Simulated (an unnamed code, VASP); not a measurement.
Si2Ru in VASP and in the unnamed code

The input INCAR:

```
PREC     = Accurate       # precision mode
ENCUT    = 520            # plane-wave cutoff, eV
EDIFF    = 1E-6           # SCF threshold, eV
ISMEAR   = -1             # smearing method
SIGMA    = 0.05           # smearing width, eV
LREAL    = F              # projectors in reciprocal space
LASPH    = T              # aspherical terms in the spheres
NELM     = 60             # most SCF steps
ALGO     = Normal         # electronic algorithm
ISIF     = 2              # what is computed and relaxed
LWAVE    = F              # write WAVECAR
LCHARG   = F              # write CHGCAR
METAGGA  = R2SCAN         # meta-GGA
LMIXTAU  = T
```

File KPOINTS:

```
Automatic mesh
0
Gamma
  9 9 5
```

File POSCAR:

```
Si2Ru
1.0
    2.8799870000      0.0000000000      0.0000000000
    0.0000000000      2.8799870000      0.0000000000
    0.0000000000      0.0000000000      5.2794210000
Ru Si
1 2
Direct
    0.0000000000      0.0000000000      0.0000000000
    0.5000000000      0.5000000000      0.2794870000
    0.5000000000      0.5000000000      0.7205130000
```

Contents of input.yaml:

```yaml
crystal:
  lattice:
    - [2.879987, 0.0, 0.0]
    - [0.0, 2.879987, 0.0]
    - [0.0, 0.0, 5.279421]
  atoms:
    - { symbol: Ru, position: [0.0, 0.0, 0.0] }
    - { symbol: Si, position: [0.5, 0.5, 0.279487] }
    - { symbol: Si, position: [0.5, 0.5, 0.720513] }
hamiltonian:
  xc: r2scan
  pseudopotentials: { kind: paw }
kpoints:
  mp_grid: { grid: [9, 9, 5] }
scf:
  occupations: { method: fermi_dirac, width: 0.05 }
output:
  forces: true
  stress: true
  eigenvalues: true
```

The cell comes from a database or a generator and needn't be the stable form of this composition.

Alike in both runs: task single point; functional r2SCAN; k mesh 9 × 9 × 5; occupations fermi-dirac, width 0.05 eV; no spin polarisation.

```csv
,VASP,unnamed code
version,VASP 6.6.1,unnamed code
potentials or method,"VASP PAW PBE potentials, release 64 (Ru_pv, Si)",unnamed-code PAW
plane-wave cutoff (eV),520,500
valence electrons in the cell,22,24
```

|  | VASP | unnamed code | unnamed code less VASP |
| --- | --- | --- | --- |
| gap on the k mesh at the Fermi level (eV) | none | none | - |
| pressure (GPa) | -4.1 | -4.4 | -0.34 |
| largest component of the traceless stress (GPa) | 0.62 | 0.41 | -0.212 |
| rms of the force components (eV/Å) | 0.105 | 0.124 | +0.0186 |

Atom by atom the forces differ by 0.019 eV/Å (rms over components). A gap of «none» marks a metal or a gap that the smearing closes. The two sets of potentials don't hold the same shells in valence.

Caveats: the PAW data sets were made with another functional, which shifts forces and pressure a little (VASP); the PAW data sets come from PBE, with cores solved anew for the run's functional, which leaves a small shift of forces and pressure (unnamed code).

Run times:

|  | VASP | unnamed code |
| --- | --- | --- |
| wall time | not given | 2.9 s |
| run on | 1 core | 1 thread |
| processor | Intel Xeon Platinum 8488C (Sapphire Rapids) | Intel Xeon at 2.3 GHz |
| launch command | `mpirun -np 1 vasp_std > vasp.out` | `dft run input.yaml --threads 1 --pin off --max-ram 3584MiB --backend cpu --events-out ev --progress --plain --runs-dir out` |

Each run was timed once on a host shared with other jobs, which can slow it. A run may also have computed things that aren't shown. The unnamed code was a development build.
